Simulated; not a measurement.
## TiCo: the effect of target pressure

The system is TiCo.

```
CELL_PARAMETERS angstrom
2.98611 0.00000 0.00000
0.00000 2.98611 0.00000
0.00000 0.00000 2.98611
ATOMIC_POSITIONS crystal
Co 0.50000 0.50000 0.50000
Ti 0.00000 0.00000 0.00000
```

The cell comes from a database or a generator and needn't be the stable form of this composition.

Alike in all runs:

* Program: an electronic-structure code
* Task: relaxation of cell and atoms
* Functional: PBEsol
* Potentials or basis: built-in PAW
* Cutoff: 420 eV (not typed: the program's choice for these potentials)
* k mesh: 9 × 9 × 9
* Occupations: fermi-dirac, width 0.05 eV
* Spin: collinear spin, ferromagnetic start
* Starting moments: [2.0, 1.0] μB

Each run relaxes the cell or the atoms first.

| target pressure | relaxed volume (Å³/atom) | moment (μB) |
| --- | --- | --- |
| 0 GPa | 12.68 | 0.61 |
| 2 GPa | 12.55 | 0.59 |
| 5 GPa | 12.36 | 0.57 |
| 10 GPa | 12.09 | 0.53 |
| 20 GPa | 11.61 | 0.48 |
| 30 GPa | ? | ? |

**Question.** What does the run with target pressure 30 GPa give?

**Answer.** Relaxed volume 11.21 Å³/atom; moment 0.45 μB.

Worked out: In Murnaghan's law V^(-B') rises as a straight line in P. The other rows fit best with B' = 4.1, V0 = 12.68 Å³/atom and B0 = 189 GPa, which gives 11.22 Å³/atom at 30 GPa, against the run's 11.21. A parabola through the other rows of the moment, of slope -0.00116 μB per GPa there, extrapolates to 0.45 μB, against the run's 0.45.

Caveats: the plane-wave basis is chosen anew once the cell has moved, so the energies of steps on either side of that aren't comparable; the PAW data sets come from PBE, with cores solved anew for the run's functional, which leaves a small shift of forces and pressure; the volume moved by over 15 % (some runs).

Runs at the PBE level aren't shown here.

Time and hardware: 6 timed runs behind this (PBEsol cell relaxation; inputs of 2 atoms) took 5.1 to 7.5 s of wall time each (median 7.4 s), on 2 threads of Arm Neoverse V2. Launch command: `dft run input.yaml --threads 2 --pin off --max-ram 5632MiB --backend cpu --events-out ev --progress --plain --runs-dir out`. The hosts were shared with other jobs. The program was a development build.
